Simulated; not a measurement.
The elements of this relaxed crystal are hidden behind letters.

```
lattice vectors (Å)
   6.1039    0.0000    0.0000
   0.0000    6.1039    0.0000
   0.0000    0.0000    6.1039
fractional positions
X 0.0000 0.0000 0.0000
X 0.5000 0.0000 0.5000
X 0.5000 0.5000 0.0000
X 0.0000 0.5000 0.5000
Z 0.3845 0.3845 0.3845
Z 0.1155 0.6155 0.8845
Z 0.8845 0.1155 0.6155
Z 0.6155 0.8845 0.1155
Z 0.6155 0.6155 0.6155
Z 0.8845 0.3845 0.1155
Z 0.1155 0.8845 0.3845
Z 0.3845 0.1155 0.8845
```

Method: DFT PBE, scalar-relativistic, plane waves, PAW. Plane waves to 420 eV, a 6×6×6 mesh through Γ for the 12-atom cell and 0.10 eV Gaussian smearing; no spin polarisation.

- Space group: Pa-3 (No. 205)
- Conventional cell: a = 6.104 Å
- Volume per atom: 18.95 Å³
- Density: 5.20 g/cm³
- Formation energy: +0.04 eV/atom
- Gap on the 6×6×6 mesh of the 12-atom cell: 0 eV (a metal)

Energies are uncorrected and count from the elements' standard states at the same level.

Question: X is a p-block element of period 3 and Z is a p-block element of period 4. Which elements are they?

Answer: X = Si, Z = As, so the formula is SiAs2, here in the pyrite type. Density times volume gives a mean mass of 5.20 × 18.95/1.6605 = 59.3 u per atom, and this set has 59.3 u. Si has 6 As at 2.55 Å; around As lie 1 As at 2.44 Å and 3 Si at 2.55 Å. 

Symmetry constrained the relaxation, so the result can be a saddle point.

Wall-clock times with 12 atoms in the input, where recorded: PBE single point, 16 s; PBE cell relaxation, 2.8 min. They ran on one thread of Intel Xeon at 2.7 GHz. Launch command: `dft run input.yaml --threads 1 --pin off --max-ram 2560MiB --backend cpu --events-out ev --progress --plain --runs-dir out`. This isn't a like-for-like benchmark. The hosts were shared with other jobs. The program was a development build.
